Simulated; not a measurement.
Runs of the program on NaNiO2. Symmetry: C2/m, No. 12, monoclinic system. The conventional cell has a = 5.330 Å, b = 2.860 Å, c = 5.590 Å, α = 90.00°, β = 110.50°, γ = 90.00°. Around Ni (site symmetry 2/m) lie 6 O at 1.95 to 2.17 Å. Na (site symmetry 2/m) has 6 O at 2.29 to 2.34 Å as nearest neighbours. Around O (site symmetry m) lie 3 Ni at 1.95 to 2.17 Å.

| task | level | cell | k mesh | points for each segment of the path | atoms under strain | gap on the mesh (eV) | pressure (GPa) | moment (μB) |
| --- | --- | --- | --- | --- | --- | --- | --- | --- |
| band structure | LDA | as given | 11 × 11 × 5 | 14 | - | none | (a) | 1.00 |
| relaxation of cell and atoms | PBEsol+D4 | relaxed | 11 × 11 × 5 | - | - | - | 0.0 | 1.00 |
| phonons | PBEsol | as given | 8 × 8 × 4 | - | - | none | - | 1.00 |
| elastic constants | PBEsol | as given | 8 × 8 × 4 | - | relaxed | none | -2.6 | 1.00 |

Alike in all rows: potentials or basis built-in PAW; spin collinear, ferromagnetic start; cutoff (eV) 420; smearing fermi-dirac 0.05 eV.

Q: Estimate the missing entries.

A: (a) -13.2.

Caveats: a cell with one magnetic atom can't hold antiferromagnetic order, which such compounds often take; the PAW data sets come from PBE, with cores solved anew for the run's functional, which leaves a small shift of forces and pressure; semilocal functionals often make such compounds metallic where correlation or magnetic order opens a gap, which also shifts bond lengths (some runs); forces of over 1 eV/Å show positions far from the minimum, so gaps and moduli don't describe the material at rest (some runs); the plane-wave basis is chosen anew once the cell has moved, so the energies of steps on either side of that aren't comparable (some runs); elastic constants of metals need much finer meshes, so these are rough (some runs).

A gap of «none» marks a metal or a gap under the smearing width.

Runs at the PBE level aren't shown here.

Wall-clock times: LDA band structure (4 atoms), 11 s; PBEsol+D4 cell relaxation (4 atoms), 46 s; PBEsol phonon run, 62 s; PBEsol elastic-constant run (4 atoms), 2.8 min. They ran on 2 threads of AMD EPYC 7R13 (Zen 3) or Intel Xeon 6975P-C (Granite Rapids). Launch command: `dft run input.yaml --threads 2 --pin off --max-ram 5632MiB --backend cpu --events-out ev --progress --plain --runs-dir out`. Each time covers all that its run computed. The hosts were shared, and the program was a development build.
